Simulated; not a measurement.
Ge: the effect of target pressure

Crystal: Ge.

```
CELL_PARAMETERS angstrom
1.39715 -2.60052 0.00000
1.39715 2.60052 0.00000
0.00000 0.00000 2.69823
ATOMIC_POSITIONS crystal
Ge 0.50000 0.50000 0.00000
```

This isn't the form of Ge at room conditions, which is diamond.

Alike in all runs:

| Item | Value |
| --- | --- |
| Program | unnamed code |
| Task | relaxation of cell and atoms |
| Functional | PBEsol |
| Potentials or basis | all-electron LAPW, scalar-relativistic |
| Basis error allowed | 0.001 eV/atom |
| k mesh | 11 × 11 × 10 |
| Occupations | fermi-dirac, width 0.05 eV |
| Spin | no spin polarisation |

Each run relaxes the cell or the atoms first.

```tsv
target pressure	relaxed volume (Å³/atom)
0 GPa	18.41
5 GPa	17.38
10 GPa	?
20 GPa	15.47
30 GPa	14.60
```

**Question.** What does the run with target pressure 10 GPa give?

**Answer.** Relaxed volume 16.61 Å³/atom.

Worked out: In Murnaghan's law V^(-B') rises as a straight line in P. The other rows fit best with B' = 4.0, V0 = 18.41 Å³/atom and B0 = 79 GPa, which gives 16.61 Å³/atom at 10 GPa, against the run's 16.61.

Caveats: the volume moved by over 15 % (some runs).

Run times: 5 timed runs behind this (PBEsol cell relaxation) needed 41 to 74 s of wall time each (median 41 s), on one thread of AMD EPYC 7R13 (Zen 3). Launch command: `dft run input.yaml --threads 1 --pin off --max-ram 3072MiB --backend cpu --events-out ev --progress --plain --runs-dir out`. The hosts were shared with other jobs. The program was a development build.
